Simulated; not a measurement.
# CaPb3 (Pm-3m): equation of state

How stiff is CaPb3 in PBEsol, and what volume does it want? The cell is scaled to several volumes.

Everything below comes from runs of the program. Logs are shortened: lines on timing, memory, paths and dates and some standing lists are left out, and cuts for length are marked.

### 1 The structure

It takes space group Pm-3m (No. 221, cubic). Conventional cell: a = 4.891 Å, b = 4.891 Å, c = 4.891 Å, α = 90.00°, β = 90.00°, γ = 90.00°. Pb (site symmetry 4/mmm) has 8 Pb at 3.46 Å and 4 Ca at 3.46 Å as nearest neighbours. Ca (site symmetry m-3m) is surrounded by 12 Pb at 3.46 Å.

### 2 Single point, PBEsol, 27.50 Å³/atom (volume scaled by 0.94)

Input file input.yaml:

```yaml
crystal:
  lattice:
    - [4.7911556577, 0.0, 0.0]
    - [0.0, 4.7911556577, 0.0]
    - [0.0, 0.0, 4.7911556577]
  atoms:
    - { symbol: Pb, position: [0.5, 0.5, 0.0] }
    - { symbol: Pb, position: [0.5, 0.0, 0.5] }
    - { symbol: Pb, position: [0.0, 0.5, 0.5] }
    - { symbol: Ca, position: [0.0, 0.0, 0.0] }
hamiltonian:
  xc: pbesol
  pseudopotentials: { kind: paw }
kpoints:
  mp_grid: { grid: [6, 6, 6] }
scf:
  occupations: { method: fermi_dirac, width: 0.05 }
output:
  forces: true
  stress: true
  eigenvalues: true
  write_density: true
  write_potential: true
  elf: true
  volumetric_format: npy
```

Potentials or basis: built-in PAW.

Command:

```bash
$ dft run input.yaml --threads 2 --pin off --max-ram 5632MiB --backend cpu --events-out ev --progress --plain --runs-dir out
```

Log:

```text
Warning: RAYON_NUM_THREADS=2 ignored (pool sized by the plan → 2); use --threads N
Engine: dft, aarch64-unknown-linux-gnu
Pseudopotentials: kind: paw
Pseudopotential: Pb, paw, valence charge 14, recommended cutoff 420 eV (normal), Pb.paw
Pseudopotential: Ca, paw, valence charge 10, recommended cutoff 420 eV (normal), Ca.paw
Functional definition: PBEsol
  exchange = pbesol_x
  correlation = pbesol_c
Crystal: 4 atoms, lattice volume = 109.982 Å³
Basis set: ecut = 420 eV, 2109 PW (Γ), exchange–correlation on 72×72×72 points (8 copies of the dense FFT grid, shifted against one another)
Bands: 32, of which v1, the nominal top of the filled ones, is band 26 counted from 1 (25 counted from 0)
Symmetry: 48 space group operations
Space group: Pm-3m (ITA 221), of the structure as read, at distance tolerance 4.8e-5 Å
k-points: 20 of 216
Non-local potential: Pb, projectors of the file, l = 0: 2, l = 1: 2, l = 2: 2, l = 3: 2
Non-local potential: Ca, projectors of the file, l = 0: 3, l = 1: 2, l = 2: 2
PAW form: soft (Blöchl's): semilocal exchange-correlation on the pseudo side does not see the compensation charge
PAW frozen core: Pb, regenerated for the run's functional, and the local potential with it (the file was generated under x = pbe(κ = 0.804, μ = 0.2195149727645171), c = pbe(β = 0.06672455060314922))
PAW frozen core: Ca, regenerated for the run's functional, and the local potential with it (the file was generated under x = pbe(κ = 0.804, μ = 0.2195149727645171), c = pbe(β = 0.06672455060314922))
PAW one-centre angular grid: Pb, 590 points (default); XC on 64 Gauss nodes
PAW one-centre angular grid: Ca, 110 points (default); XC on 64 Gauss nodes
Initial density: superposition of atomic densities (neutral atoms: chi_scale 0, normalization atom), corrected by the library's trained network
Initial wavefunctions: pseudopotential atomic-orbital guess
Functional: x = pbesol(κ = 0.804, μ = 0.12345679012345678), c = pbesol(β = 0.046)
SCF iter   1: F=—  HF=-37059.967702 eV  |F-HF|=—  |Δ(HF+E_count)|=         —  Δρ=3.22e-3  dr2=1.89e-2  ethr=1.77e-3  ⟨swp⟩=10.3  Hψ=3720  notcnv=0
preconditioner: auto → Kerker (q_TF=auto, 2.408 Å⁻¹)  [metal: Δε(μ)=0.022 eV  Ē_g=16.504 eV  σ=0.050 eV  W_gap=0.11  n_scr=26 (ndim 8)  ℏωp=25.0 eV  f_vac=0.000  D(μ)=1.49/eV (n_scr^D=6)]
SCF iter   2: F=—  HF=-37059.964173 eV  |F-HF|=—  |Δ(HF+E_count)|=   3.53e-3  Δρ=1.72e-3  dr2=6.61e-3  ethr=3.64e-5  ⟨swp⟩=2.2  Hψ=990  notcnv=0  defer=12
SCF iter   3: F=—  HF=-37059.961959 eV  |F-HF|=—  |Δ(HF+E_count)|=   2.21e-3  Δρ=3.71e-4  dr2=4.36e-4  ethr=1.27e-5  ⟨swp⟩=2.0  Hψ=1229  notcnv=0  defer=12
SCF iter   4: F=—  HF=-37059.961830 eV  |F-HF|=—  |Δ(HF+E_count)|=   1.30e-4  Δρ=7.98e-5  dr2=1.48e-5  ethr=8.38e-7  ⟨swp⟩=2.0  Hψ=759  notcnv=0  defer=12
SCF iter   5: F=—  HF=-37059.961842 eV  |F-HF|=—  |Δ(HF+E_count)|=   1.21e-5  Δρ=2.99e-5  dr2=1.39e-6  ethr=2.84e-8  ⟨swp⟩=2.0  Hψ=770  notcnv=0  defer=13
SCF iter   6: F=-37059.961842 eV  HF=-37059.961842 eV  |F-HF|=2.33e-8  |Δ(HF+E_count)|=   2.01e-7  Δρ=7.88e-6  dr2=9.76e-8  ethr=1.92e-10  ⟨swp⟩=11.3  Hψ=4931  notcnv=0
SCF 1 converged in 6 iterations: F = -37059.961842 eV  dr2 = 9.76e-8
SCF converged after 6 iterations
Free energy (F): -37059.961842 eV
Harris-Foulkes:  -37059.961842 eV  (|F-HF|=2.33e-8)
Internal energy: -37059.949880 eV  (E = F + TS)
E sigma→0 (E₀):  -37059.955861 eV
Entropy (-TS):   -0.011962 eV (-2.990 meV/atom)
Fermi energy:    11.171363 eV
--- Per-component energies (eV) ---
  E_band       = -202.839551
  E_kinetic    = 1152.513904
  E_local      = -3637.879057  (includes V_loc(G=0)·N_el)
  E_nonlocal   = 1119.560282
  E_hartree    = 1405.870813
  E_xc         = -794.633604
  E_vxc        = -571.246585  (∫ρ·V_xc dr)
  E_paw        = -31607.510122  (= ΣΔE_a)
  E_vpaw       = -1077.535111  (= ΣTr[D̂ρ^β])
  E_aug_tail   = 0.000139  (compensation charges beyond the density's cutoff)
  E_ewald      = -4698.177380
  E_core_change = 0.305144  (= ΣΔE_core)
  E_smearing   = -0.011962  (= −TS)
  E_closure    = -0.000000  (closes the sum)
  Σ components = -37059.961842   (vs F -37059.961842, Δ=0.00e0)
--- Forces (eV/Å), atoms counted from 1 ---
  atom   1  Pb     0.00000000    -0.00000000     0.00000000
  atom   2  Pb     0.00000000    -0.00000000    -0.00000000
  atom   3  Pb     0.00000000     0.00000000    -0.00000000
  atom   4  Ca    -0.00000000     0.00000000     0.00000000
  max |Σ_I F_I| component: 1.39e-28 eV/Å
--- Stress (GPa, compression-positive) ---
        2.129409      -0.000000       0.000000
        0.000000       2.129409       0.000000
        0.000000       0.000000       2.129409
  P = ⅓ Tr σ = 2.1294 GPa (21.294 kbar)
--- Band table (eV; the first three rows and the last of 20) ---
  k-point 0: bands = ["-29.8725", "-11.0025", "-11.0025", "-11.0025", "-5.8581", "-5.8581", "-5.8581", "-5.8406", "-5.6759", "-5.6759", "-5.5480", "-5.5480", "-5.5480", "-5.4699", "-5.4699", "-5.3378", "-5.3045", "-5.3045", "-5.3045", "-0.3027", "4.6782", "4.6782", "8.4879", "8.4879", "8.4879", "13.2290", "13.5451", "13.5451", "13.5451", "13.8755", "13.8755", "14.0287"]
  k-point 1: bands = ["-29.8724", "-11.0075", "-11.0032", "-11.0032", "-5.8525", "-5.8254", "-5.8254", "-5.8167", "-5.6707", "-5.6545", "-5.5537", "-5.5464", "-5.5464", "-5.4885", "-5.4695", "-5.3555", "-5.3436", "-5.3436", "-5.3045", "-0.1212", "3.9960", "4.7367", "8.6450", "8.6450", "9.0892", "12.0247", "12.6555", "12.6555", "13.7367", "13.9897", "14.0394", "15.0154"]
  k-point 2: bands = ["-29.8722", "-11.0176", "-11.0047", "-11.0047", "-5.8404", "-5.7575", "-5.7349", "-5.7349", "-5.6590", "-5.6004", "-5.5660", "-5.5461", "-5.5461", "-5.5384", "-5.4693", "-5.4437", "-5.4437", "-5.4015", "-5.3045", "0.3951", "2.7700", "4.8651", "9.0318", "9.0318", "10.1451", "10.8476", "11.7849", "11.7849", "13.1721", "14.0612", "14.4254", "14.7198"]
  k-point 19: bands = ["-29.8716", "-11.0123", "-11.0123", "-11.0123", "-5.7476", "-5.7476", "-5.7476", "-5.7265", "-5.6924", "-5.6924", "-5.6924", "-5.5166", "-5.5166", "-5.5166", "-5.5016", "-5.5016", "-5.3384", "-5.3384", "-5.3384", "2.9922", "2.9922", "2.9922", "6.6140", "7.8577", "7.8577", "7.8577", "12.7299", "14.7882", "14.7882", "15.0794", "15.0794", "15.0794"]
```

It took 3.3 s on 2 threads of Arm Neoverse V2, shared host; peak memory 0.39 GiB.

Results:

- Free energy: -37059.9618 eV
- Pressure: 2.1 GPa
- Band gap on the k mesh: none (metal or under the smearing width)

Caveat: the PAW data sets come from PBE, with cores solved anew for the run's functional, which leaves a small shift of forces and pressure.

### 3 Single point, PBEsol, 28.08 Å³/atom (volume scaled by 0.96)

Changes to input.yaml since step 2:

```diff
@@ -2,5 +2,5 @@
   lattice:
-    - [4.7911556577, 0.0, 0.0]
-    - [0.0, 4.7911556577, 0.0]
-    - [0.0, 0.0, 4.7911556577]
+    - [4.8248973022, 0.0, 0.0]
+    - [0.0, 4.8248973022, 0.0]
+    - [0.0, 0.0, 4.8248973022]
   atoms:
@@ -21,5 +21 @@
   eigenvalues: true
-  write_density: true
-  write_potential: true
-  elf: true
-  volumetric_format: npy
```

Potentials or basis: built-in PAW.

Command:

```bash
$ dft run input.yaml --threads 2 --pin off --max-ram 5632MiB --backend cpu --events-out ev --progress --plain --runs-dir out
```

Wall time 2.7 s (2 threads of Arm Neoverse V2, shared host); peak memory 0.39 GiB.

Results (log left out):

```
Free energy            : -37059.9848 eV
Pressure               : 1.0 GPa
Band gap on the k mesh : none (metal or under the smearing width)
```

Caveat: the PAW data sets come from PBE, with cores solved anew for the run's functional, which leaves a small shift of forces and pressure.

### 4 Single point, PBEsol, 28.67 Å³/atom (volume scaled by 0.98)

Changes to input.yaml since step 3:

```diff
@@ -2,5 +2,5 @@
   lattice:
-    - [4.8248973022, 0.0, 0.0]
-    - [0.0, 4.8248973022, 0.0]
-    - [0.0, 0.0, 4.8248973022]
+    - [4.8581735076, 0.0, 0.0]
+    - [0.0, 4.8581735076, 0.0]
+    - [0.0, 0.0, 4.8581735076]
   atoms:
```

Command:

```bash
$ dft run input.yaml --threads 2 --pin off --max-ram 5632MiB --backend cpu --events-out ev --progress --plain --runs-dir out
```

It took 2.6 s on 2 threads of Arm Neoverse V2, shared host; peak memory 0.38 GiB.

The run converged. Its results:

```
Free energy            : -37059.9928 eV
Pressure               : 0.1 GPa
Band gap on the k mesh : none (metal or under the smearing width)
```

Caveat: the PAW data sets come from PBE, with cores solved anew for the run's functional, which leaves a small shift of forces and pressure.

### 5 Single point, PBEsol, 29.25 Å³/atom

Changes to input.yaml since step 4:

```diff
@@ -2,5 +2,5 @@
   lattice:
-    - [4.8581735076, 0.0, 0.0]
-    - [0.0, 4.8581735076, 0.0]
-    - [0.0, 0.0, 4.8581735076]
+    - [4.891, 0.0, 0.0]
+    - [0.0, 4.891, 0.0]
+    - [0.0, 0.0, 4.891]
   atoms:
```

Command:

```bash
$ dft run input.yaml --threads 2 --pin off --max-ram 5632MiB --backend cpu --events-out ev --progress --plain --runs-dir out
```

Wall time 2.7 s (2 threads of Arm Neoverse V2, shared host); peak memory 0.39 GiB.

The run converged. Its results:

```yaml
Free_energy: -37059.9873 eV
Pressure: -0.8 GPa
Band_gap_on_the_k_mesh: none (metal or under the smearing width)
```

Caveat: the PAW data sets come from PBE, with cores solved anew for the run's functional, which leaves a small shift of forces and pressure.

### 6 Single point, PBEsol, 29.84 Å³/atom (volume scaled by 1.02)

Changes to input.yaml since step 5:

```diff
@@ -2,5 +2,5 @@
   lattice:
-    - [4.891, 0.0, 0.0]
-    - [0.0, 4.891, 0.0]
-    - [0.0, 0.0, 4.891]
+    - [4.9233916725, 0.0, 0.0]
+    - [0.0, 4.9233916725, 0.0]
+    - [0.0, 0.0, 4.9233916725]
   atoms:
```

Potentials or basis: built-in PAW.

Command:

```bash
$ dft run input.yaml --threads 2 --pin off --max-ram 5632MiB --backend cpu --events-out ev --progress --plain --runs-dir out
```

Log:

```text
Warning: RAYON_NUM_THREADS=2 ignored (pool sized by the plan → 2); use --threads N
[... 7 set-up lines as earlier in the session ...]
Crystal: 4 atoms, lattice volume = 119.342 Å³
Basis set: ecut = 420 eV, 2325 PW (Γ), exchange–correlation on 72×72×72 points (8 copies of the dense FFT grid, shifted against one another)
Bands: 32, of which v1, the nominal top of the filled ones, is band 26 counted from 1 (25 counted from 0)
[... 1 set-up line as earlier in the session ...]
Space group: Pm-3m (ITA 221), of the structure as read, at distance tolerance 4.9e-5 Å
k-points: 20 of 216
[... 10 set-up lines as earlier in the session ...]
SCF iter   1: F=—  HF=-37059.973590 eV  |F-HF|=—  |Δ(HF+E_count)|=         —  Δρ=2.65e-3  dr2=1.29e-2  ethr=1.77e-3  ⟨swp⟩=10.1  Hψ=3605  notcnv=0
preconditioner: auto → Kerker (q_TF=auto, 2.376 Å⁻¹)  [metal: Δε(μ)=0.107 eV  Ē_g=16.314 eV  σ=0.050 eV  W_gap=0.42  n_scr=26 (ndim 8)  ℏωp=24.0 eV  f_vac=0.000  D(μ)=2.18/eV (n_scr^D=18)]
SCF iter   2: F=—  HF=-37059.971567 eV  |F-HF|=—  |Δ(HF+E_count)|=   2.02e-3  Δρ=1.40e-3  dr2=4.30e-3  ethr=2.48e-5  ⟨swp⟩=2.6  Hψ=1289  notcnv=0  defer=12
SCF iter   3: F=—  HF=-37059.970167 eV  |F-HF|=—  |Δ(HF+E_count)|=   1.40e-3  Δρ=2.99e-4  dr2=3.15e-4  ethr=8.27e-6  ⟨swp⟩=2.1  Hψ=1233  notcnv=0  defer=12
SCF iter   4: F=—  HF=-37059.970078 eV  |F-HF|=—  |Δ(HF+E_count)|=   8.95e-5  Δρ=7.52e-5  dr2=1.30e-5  ethr=6.05e-7  ⟨swp⟩=2.0  Hψ=761  notcnv=0  defer=12
SCF iter   5: F=—  HF=-37059.970096 eV  |F-HF|=—  |Δ(HF+E_count)|=   1.77e-5  Δρ=2.53e-5  dr2=9.55e-7  ethr=2.50e-8  ⟨swp⟩=2.0  Hψ=767  notcnv=0  defer=12
SCF iter   6: F=-37059.970096 eV  HF=-37059.970096 eV  |F-HF|=1.33e-8  |Δ(HF+E_count)|=   2.57e-7  Δρ=6.94e-6  dr2=7.65e-8  ethr=1.92e-10  ⟨swp⟩=9.1  Hψ=3127  notcnv=0
SCF 1 converged in 6 iterations: F = -37059.970096 eV  dr2 = 7.65e-8
SCF converged after 6 iterations
Free energy (F): -37059.970096 eV
Harris-Foulkes:  -37059.970096 eV  (|F-HF|=1.33e-8)
Internal energy: -37059.953331 eV  (E = F + TS)
E sigma→0 (E₀):  -37059.961714 eV
Entropy (-TS):   -0.016765 eV (-4.191 meV/atom)
Fermi energy:    10.051458 eV
--- Per-component energies (eV) ---
  E_band       = -260.164170
  E_kinetic    = 1147.267375
  E_local      = -3829.164200  (includes V_loc(G=0)·N_el)
  E_nonlocal   = 1119.327344
  E_hartree    = 1473.493828
  E_xc         = -792.395811
  E_vxc        = -568.239121  (∫ρ·V_xc dr)
  E_paw        = -31606.796812  (= ΣΔE_a)
  E_vpaw       = -1076.349374  (= ΣTr[D̂ρ^β])
  E_aug_tail   = 0.000135  (compensation charges beyond the density's cutoff)
  E_ewald      = -4571.990334
  E_core_change = 0.305144  (= ΣΔE_core)
  E_smearing   = -0.016765  (= −TS)
  E_closure    = -0.000000  (closes the sum)
  Σ components = -37059.970096   (vs F -37059.970096, Δ=0.00e0)
--- Forces (eV/Å), atoms counted from 1 ---
  atom   1  Pb     0.00000000     0.00000000     0.00000000
  atom   2  Pb     0.00000000    -0.00000000    -0.00000000
  atom   3  Pb     0.00000000     0.00000000    -0.00000000
  atom   4  Ca    -0.00000000     0.00000000    -0.00000000
  max |Σ_I F_I| component: 5.08e-29 eV/Å
--- Stress (GPa, compression-positive) ---
       -1.554671      -0.000000       0.000000
        0.000000      -1.554671       0.000000
        0.000000       0.000000      -1.554671
  P = ⅓ Tr σ = -1.5547 GPa (-15.547 kbar)
--- Band table (eV; the first three rows and the last of 20) ---
  k-point 0: bands = ["-31.2263", "-12.3305", "-12.3305", "-12.3305", "-6.8900", "-6.8900", "-6.8900", "-6.8733", "-6.7386", "-6.7386", "-6.6458", "-6.6458", "-6.6458", "-6.5899", "-6.5899", "-6.4780", "-6.4556", "-6.4556", "-6.4556", "-0.9538", "3.4275", "3.4275", "7.5737", "7.5737", "7.5737", "11.8907", "12.2631", "12.2631", "12.2631", "12.5810", "12.5810", "12.7954"]
  k-point 1: bands = ["-31.2262", "-12.3336", "-12.3309", "-12.3309", "-6.8858", "-6.8640", "-6.8640", "-6.8552", "-6.7351", "-6.7222", "-6.6501", "-6.6449", "-6.6449", "-6.6042", "-6.5895", "-6.4919", "-6.4859", "-6.4859", "-6.4556", "-0.7890", "2.8763", "3.4752", "7.7211", "7.7211", "8.0401", "10.8745", "11.4589", "11.4589", "12.3818", "12.6634", "12.8090", "13.6186"]
  k-point 2: bands = ["-31.2261", "-12.3398", "-12.3317", "-12.3317", "-6.8767", "-6.8101", "-6.7923", "-6.7923", "-6.7272", "-6.6807", "-6.6592", "-6.6453", "-6.6453", "-6.6427", "-6.5892", "-6.5639", "-6.5639", "-6.5277", "-6.4556", "-0.3223", "1.8236", "3.5780", "8.0899", "8.0899", "8.9158", "9.8039", "10.6202", "10.6202", "11.8471", "12.8370", "13.1526", "13.3860"]
  k-point 19: bands = ["-31.2257", "-12.3370", "-12.3370", "-12.3370", "-6.7992", "-6.7992", "-6.7992", "-6.7825", "-6.7594", "-6.7594", "-6.7594", "-6.6223", "-6.6223", "-6.6223", "-6.6098", "-6.6098", "-6.4805", "-6.4805", "-6.4805", "1.9492", "1.9492", "1.9492", "5.8858", "6.9659", "6.9659", "6.9659", "11.3743", "13.4956", "13.4956", "13.6911", "13.6911", "13.6911"]
```

Run time: 2.6 s. Hardware: 2 threads of Arm Neoverse V2, shared host; peak memory 0.39 GiB.

Results:

```
Free energy            : -37059.9701 eV
Pressure               : -1.6 GPa
Band gap on the k mesh : none (metal or under the smearing width)
```

Caveat: the PAW data sets come from PBE, with cores solved anew for the run's functional, which leaves a small shift of forces and pressure.

### 7 Single point, PBEsol, 30.42 Å³/atom (volume scaled by 1.04)

Changes to input.yaml since step 6:

```diff
@@ -2,5 +2,5 @@
   lattice:
-    - [4.9233916725, 0.0, 0.0]
-    - [0.0, 4.9233916725, 0.0]
-    - [0.0, 0.0, 4.9233916725]
+    - [4.9553626441, 0.0, 0.0]
+    - [0.0, 4.9553626441, 0.0]
+    - [0.0, 0.0, 4.9553626441]
   atoms:
```

Command:

```bash
$ dft run input.yaml --threads 2 --pin off --max-ram 5632MiB --backend cpu --events-out ev --progress --plain --runs-dir out
```

Wall time 2.7 s (2 threads of Arm Neoverse V2, shared host); peak memory 0.39 GiB.

The run converged. Its results:

```yaml
Free_energy: -37059.9423 eV
Pressure: -2.2 GPa
Band_gap_on_the_k_mesh: none (metal or under the smearing width)
```

Caveat: the PAW data sets come from PBE, with cores solved anew for the run's functional, which leaves a small shift of forces and pressure.

### 8 Single point, PBEsol, 31.01 Å³/atom (volume scaled by 1.06)

Changes to input.yaml since step 7:

```diff
@@ -2,5 +2,5 @@
   lattice:
-    - [4.9553626441, 0.0, 0.0]
-    - [0.0, 4.9553626441, 0.0]
-    - [0.0, 0.0, 4.9553626441]
+    - [4.9869263145, 0.0, 0.0]
+    - [0.0, 4.9869263145, 0.0]
+    - [0.0, 0.0, 4.9869263145]
   atoms:
```

Command:

```bash
$ dft run input.yaml --threads 2 --pin off --max-ram 5632MiB --backend cpu --events-out ev --progress --plain --runs-dir out
```

Run time: 2.6 s. Hardware: 2 threads of Arm Neoverse V2, shared host; peak memory 0.39 GiB.

It converged, with:

```
Free energy            : -37059.9052 eV
Pressure               : -2.8 GPa
Band gap on the k mesh : none (metal or under the smearing width)
```

Caveat: the PAW data sets come from PBE, with cores solved anew for the run's functional, which leaves a small shift of forces and pressure.

### 9 Equation of state, PBEsol

Potentials or basis: built-in PAW.

No new run: the results of the series are fitted here.

Results:

| Property | Result |
| --- | --- |
| Equilibrium volume | 28.71 Å³/atom |
| Bulk modulus | 44 GPa |
| Pressure derivative of the bulk modulus | 4.8 |

Energy against volume, from the lowest point:
| volume (Å³/atom) | energy (meV/atom) |
| --- | --- |
| 27.495 | 7.73 |
| 28.080 | 1.98 |
| 28.665 | 0.00 |
| 29.250 | 1.36 |
| 29.835 | 5.66 |
| 30.420 | 12.61 |
| 31.006 | 21.89 |

The run has no spin-orbit coupling, so splittings on Pb are missing.
